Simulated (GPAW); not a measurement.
Wanted: an ASE script for a GPAW 26.7.0 run.

```
Task                : equation of state
Functional          : OLYP
Dispersion          : D3(BJ)
Potentials or basis : PAW data sets generated in the run's folder for this functional
Cutoff              : 800 eV
Basis               : pw
k mesh              : 8 × 8 × 8
Occupations         : fermi-dirac, width 0.05 eV
Spin                : no spin polarisation
Eigensolver         : davidson
Maxiter             : 150
Eos scales          : [0.94, 0.96, 0.98, 1.0, 1.02, 1.04, 1.06]
```

The structure of BAs lies in BAs.xyz:

```xyz
2
Lattice="0.0000000000 2.3885000000 2.3885000000 2.3885000000 0.0000000000 2.3885000000 2.3885000000 2.3885000000 0.0000000000" Properties=species:S:1:pos:R:3 pbc="T T T"
As     3.5827500000      3.5827500000      3.5827500000
B      0.0000000000      0.0000000000      0.0000000000
```

These files were run (other wordings do the same):

run.py

```python
from ase.calculators.mixing import SumCalculator
from ase.eos import EquationOfState
from ase.io import Trajectory, read
from ase.units import GPa
from dftd3.ase import DFTD3
from gpaw import GPAW, PW, setup_paths

setup_paths.insert(0, '.')

atoms = read('BAs.xyz')

traj = Trajectory('eos.traj', 'w')
volumes, energies = [], []
for x in [0.94, 0.96, 0.98, 1.0, 1.02, 1.04, 1.06]:
    a = atoms.copy()
    a.set_cell(atoms.cell * x**(1 / 3), scale_atoms=True)
    calc = GPAW(mode=PW(800),
                xc='GGA_X_OPTX+GGA_C_LYP',
                kpts={'size': (8, 8, 8), 'gamma': True},
                occupations={'name': 'fermi-dirac', 'width': 0.05},
                nbands=11,
                convergence={'density': 1e-05, 'energy': 1e-05},
                eigensolver='davidson',
                maxiter=150,
                txt=f'eos-{x:.2f}.txt')
    a.calc = SumCalculator([calc, DFTD3(method='olyp', damping='d3bj')])
    energies.append(a.get_potential_energy())
    volumes.append(a.get_volume())
    p = -a.get_stress()[:3].mean() / GPa
    calc.write(f'eos-{x:.2f}.gpw')
    traj.write(a)
    print(f'{x:.2f} {volumes[-1]:10.4f} A^3 {energies[-1]:14.6f} eV {p:9.3f} GPa', flush=True)

v0, e0, B = EquationOfState(volumes, energies, eos='birchmurnaghan').fit()
print(f'V0 = {v0:.4f} A^3, E0 = {e0:.6f} eV, B0 = {B / GPa:.2f} GPa')
```

Potentials or basis: PAW data sets generated in the run's folder for this functional, pw.

Run with:

```bash
$ gpaw-setup -f GGA_X_OPTX+GGA_C_LYP As B
$ OMP_NUM_THREADS=1 python run.py
```

Results of the run:

- Equilibrium volume: 12.71 Å³/atom (rough: see the caveat)
- Bulk modulus: 160 GPa (rough)

Caveat: the minimum lies near or beyond the end of the volumes run.

Run time: 57 s on 1 thread of Arm Neoverse V2 (shared host), peak memory 0.25 GiB.
